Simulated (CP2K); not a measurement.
**GdS under changes of volume**

One of the cells (21.849 Å³/atom); the others are scaled copies at fixed shape and fractional positions:

```
CELL_PARAMETERS angstrom
3.95357 0.00000 0.00000
1.97679 3.42389 0.00000
1.97679 1.14130 3.22808
ATOMIC_POSITIONS crystal
Gd 0.00000 0.00000 0.00000
S 0.50000 0.50000 0.50000
```

The cell comes from a database or a generator and needn't be the stable form of this composition.

```yaml
Program: CP2K 2026.2
Functional: PBE
Potentials_or_basis: GTH_POTENTIALS Gd GTH-PBE-q18; POTENTIAL_UZH S GTH-PBE-q6; DZVP-MOLOPT-SR-GTH, DZVP-MOLOPT-PBE-GTH basis
Density_cutoff: 6123 eV
k_mesh: 8 × 8 × 8
Occupations: fermi-dirac, width 0.05 eV
Spin: collinear spin, ferromagnetic start
Starting_moments: "[7.0, 0.0] μB"
```

```tsv
volume (Å³/atom)	energy over the lowest point (meV/atom)	pressure (GPa)	moment (μB per cell)
20.538	41.60	8.6	7.20
20.975	?	?	?
21.412	8.67	3.6	7.22
21.849	1.60	1.5	7.23
22.286	0.00	-0.4	7.24
22.723	3.32	-2.1	7.25
23.160	11.07	-3.6	7.26
```

What does the run at 20.975 Å³/atom give?

Energy over the lowest point 21.78 meV/atom; pressure 6.0 GPa; moment 7.21 μB per cell.

Worked out: A Birch-Murnaghan fit of order 3 (a polynomial in V^(-2/3)) to the other rows has its minimum at 22.20 Å³/atom with B0 = V·E''(V) = 93 GPa and B' = 4.2. It gives 21.78 meV/atom at 20.975 Å³/atom, against the run's 21.78, and -dE/dV = 6.0 GPa, against 6.0. A straight line through the other rows of the moment, of slope 0.0229 μB per Å³/atom, gives 7.21 μB, against the run's 7.21.

Energies are extrapolated to zero smearing.

Caveats: the basis of atomic orbitals isn't converged, which shifts pressures, moduli and gaps; a cell with one magnetic atom can't hold antiferromagnetic order, which such compounds often take; without U or exact exchange the f levels are misplaced, which can shift volumes.

Cost: 7 timed runs behind this (PBE single point; inputs of 2 atoms) took 3.2 to 7.3 min of wall time each (median 5.4 min), on 4 threads of Arm Neoverse V1. Launch command: `OMP_NUM_THREADS=4 cp2k.psmp -i gds_eos.inp -o gds_eos.out`. The hosts were shared, so the times are rough.
